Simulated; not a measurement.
## How much do the gradients of ZnS with Cu replacing Zn depend on the method?

Cell: a supercell of ZnS (space group P6_3mc) built from a structure deposited in the COD, with the ions relaxed around the defect (PBE).

```cif
data_Zn17CuS18
_symmetry_space_group_name_H-M 'P31m'
_symmetry_Int_Tables_number 157
_cell_length_a 6.6026
_cell_length_b 6.6026
_cell_length_c 18.6900
_cell_angle_alpha 90.000
_cell_angle_beta 90.000
_cell_angle_gamma 120.000
loop_
_atom_site_label
_atom_site_type_symbol
_atom_site_symmetry_multiplicity
_atom_site_Wyckoff_symbol
_atom_site_fract_x
_atom_site_fract_y
_atom_site_fract_z
Zn1 Zn 3 c 0.6670 0.0000 0.0024
Zn4 Zn 3 c 0.6707 0.0000 0.4965
Zn7 Zn 3 c 0.0000 0.3338 0.1713
Zn10 Zn 1 a 0.0000 0.0000 0.6648
Zn11 Zn 2 b 0.3333 0.6667 0.6655
Cu Cu 1 a 0.0000 0.0000 0.3329
Zn14 Zn 2 b 0.3333 0.6667 0.3296
Zn16 Zn 3 c 0.0000 0.3331 0.8336
S19 S 3 c 0.6672 0.0000 0.1257
S22 S 3 c 0.6662 0.0000 0.6247
S25 S 3 c 0.0000 0.3286 0.2934
S28 S 1 a 0.0000 0.0000 0.7911
S29 S 2 b 0.3333 0.6667 0.7914
S31 S 1 a 0.0000 0.0000 0.4564
S32 S 2 b 0.3333 0.6667 0.4575
S34 S 3 c 0.0000 0.3335 0.9581
```

One atom of each set is listed.

First run. The numbers come from a DFT calculation (PBE, plane waves and PAW, scalar-relativistic, 420 eV cutoff, Γ-centred 3×3×1 k-points, Fermi–Dirac smearing 0.01 eV, cell charge -1).

```json
{"site": "Zn1", "V_zz (10²¹ V/m²)": "-1.88", "η": "0.03"}
{"site": "Zn4", "V_zz (10²¹ V/m²)": "2.46", "η": "0.71"}
{"site": "Zn7", "V_zz (10²¹ V/m²)": "-2.93", "η": "0.11"}
{"site": "Zn10", "V_zz (10²¹ V/m²)": "1.23", "η": "0.00"}
{"site": "Zn11", "V_zz (10²¹ V/m²)": "1.04", "η": "0.00"}
{"site": "Cu", "V_zz (10²¹ V/m²)": "0.88", "η": "0.00"}
{"site": "Zn14", "V_zz (10²¹ V/m²)": "2.95", "η": "0.00"}
{"site": "Zn16", "V_zz (10²¹ V/m²)": "-0.39", "η": "0.04"}
{"site": "S19", "V_zz (10²¹ V/m²)": "1.66", "η": "0.13"}
{"site": "S22", "V_zz (10²¹ V/m²)": "-1.17", "η": "0.01"}
{"site": "S25", "V_zz (10²¹ V/m²)": "-3.09", "η": "0.48"}
{"site": "S31", "V_zz (10²¹ V/m²)": "-3.34", "η": "0.00"}
{"site": "S32", "V_zz (10²¹ V/m²)": "-1.11", "η": "0.00"}
{"site": "S34", "V_zz (10²¹ V/m²)": "0.51", "η": "0.05"}
```

Second run. The same atoms and settings, except that the functional is r2SCAN and the cutoff is 500 eV.

(1) What does the second run give?

## Answers

(1) 

```json
{"site": "Zn1", "V_zz": "-1.93", "η": "0.03", "change of V_zz": "-0.05"}
{"site": "Zn4", "V_zz": "2.57", "η": "0.71", "change of V_zz": "+0.11"}
{"site": "Zn7", "V_zz": "-3.06", "η": "0.10", "change of V_zz": "-0.13"}
{"site": "Zn10", "V_zz": "1.28", "η": "0.00", "change of V_zz": "+0.05"}
{"site": "Zn11", "V_zz": "1.08", "η": "0.00", "change of V_zz": "+0.04"}
{"site": "Cu", "V_zz": "0.94", "η": "0.00", "change of V_zz": "+0.06"}
{"site": "Zn14", "V_zz": "3.02", "η": "0.00", "change of V_zz": "+0.07"}
{"site": "Zn16", "V_zz": "-0.40", "η": "0.04", "change of V_zz": "-0.01"}
{"site": "S19", "V_zz": "1.61", "η": "0.12", "change of V_zz": "-0.05"}
{"site": "S22", "V_zz": "-1.11", "η": "0.01", "change of V_zz": "+0.06"}
{"site": "S25", "V_zz": "-3.06", "η": "0.47", "change of V_zz": "+0.03"}
{"site": "S31", "V_zz": "-3.30", "η": "0.00", "change of V_zz": "+0.04"}
{"site": "S32", "V_zz": "-1.08", "η": "0.00", "change of V_zz": "+0.03"}
{"site": "S34", "V_zz": "0.47", "η": "0.05", "change of V_zz": "-0.04"}
```

The largest change of V_zz is on Zn7, from -2.93 to -3.06. In per cent, |V_zz| changes by +2 to +5 on Zn, +7 on Cu, -7 to -1 on S (all sites that start above 0.5). The table leaves out 2 of the 16 sites, with |V_zz| up to 0.50; their tensors move by 0.01 at most along any direction. The statements above cover all sites.

The defect repeats with the cell of 36 atoms, so it feels its images: sites between two images don't show the values beside a lone defect, and zeros or small values of η there can come from the images' arrangement. S and Zn carry a gradient in the pure host already, so the values there aren't the defect's effect alone. The relaxation keeps the site symmetry 3m of the start, so the impurity can move only along its axis; a start off the site could end lower. A uniform background compensates the cell's charge.
For the first run: With a gap of 0.8 eV on this mesh, small gradients can still move by 0.1 × 10²¹ V/m² or more as the k-mesh gets denser.
For the second run: With these PAW files V_zz is typically within 2 to 3 % of all-electron values, but misses above 10 % occur on Zn.

Run times: of two timed runs behind this (inputs of 36 atoms), the shorter took 3.6 min of wall time and the longer 3.9 min, on one thread of Arm Neoverse V1. Launch command: `dft run input.yaml --threads 1 --pin off --max-ram 3072MiB --backend cpu --events-out ev --progress --plain --runs-dir out`. The machines were shared, so the times are rough. The program was a development build.
